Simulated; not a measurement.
# A series in volume scale on CdAg

All results are calculated. Free energy against uniform scaling of the volume at fixed shape and fractions; periodic cell, basis, potentials, k mesh and filling as listed.

The cell before it is scaled or strained (space group Amm2, No. 38):
```
cell vectors (Å)
   4.7595     0.0000     0.0000
   0.0000     1.4754     2.7002
   0.0000    -1.4754     2.7002
atoms (fractions of the cell vectors)
Cd  0.50000  0.66056  0.66056
Ag  0.00000  0.33944  0.33944
```

Settings of every row: functional r2SCAN; dispersion none; potentials PAW; wave cutoff 600 eV; density cutoff 2400 eV; k mesh 6x11x11; k shift 0x0x0; occupations fermi dirac; smearing width 0.1 eV; spin none; SCF threshold exponent -10.

Limits: coarse k mesh, up to 40 meV an atom off; the cell comes from a prototype or a list of computed structures and needn't be the stable phase.

| row | volume scale | V (Å³/atom) | energy above lowest point (meV/atom) |
| --- | --- | --- | --- |
| 1 | 0.88 | 16.686 | 83.7 |
| 2 | 0.92 | 17.444 | 31.8 |
| 3 | 0.96 | 18.203 | 6 |
| 4 | 1 | 18.961 | 0 |
| 5 | 1.04 | 19.72 | 9.2 |
| 6 | 1.08 | 20.478 | ? |
| 7 | 1.12 | 21.237 | 59.3 |

Question: what energy above lowest point should row 6 give?

Worked fit of energy above lowest point. Take u = (V_r/V)^(2/3) − 1 with V_r = 18.582 Å³ an atom, which is twice the finite (Eulerian) strain; such expansions in the strain, on which the Birch-Murnaghan equation of state is built, carry the rest volume and the bulk modulus. The shown rows have u = 0.07439, 0.04303, 0.01383, -0.01337, -0.03885, -0.08519. Least squares give energy above lowest point = 0.83 + 211.9 × u + 11388 × u² + 9902 × u³ meV/atom; a parabola predicts inner rows, each left out in turn, worse (root mean square 1.6 against 0.043 meV/atom). All shown rows lie on it to the printed digit. Its lowest point lies at u = -0.0094, or V = 18.85 Å³ an atom, and the curvature there gives the bulk modulus at fixed shape and fractions, B = (4/9)(1 + u)² E″(u)/V = 82.4 GPa. Letting shape and atoms relax would as a rule lower it, by much in layered, chain or molecular crystals. The withheld row has u = -0.06272, so the fit gives 0.83 + 211.9 × (-0.06272) + 11388 × (-0.06272)² + 9902 × (-0.06272)³ = 29.9 meV/atom.

The calculation gave 29.9 meV/atom. The fit meets it to the printed digit.

Cost: 7 timed runs behind this (inputs of 2 atoms) took 28 to 31 s of wall time each (median 29 s), on one thread of Arm Neoverse V2. The hosts were shared, so the times are rough. The program was a development build.
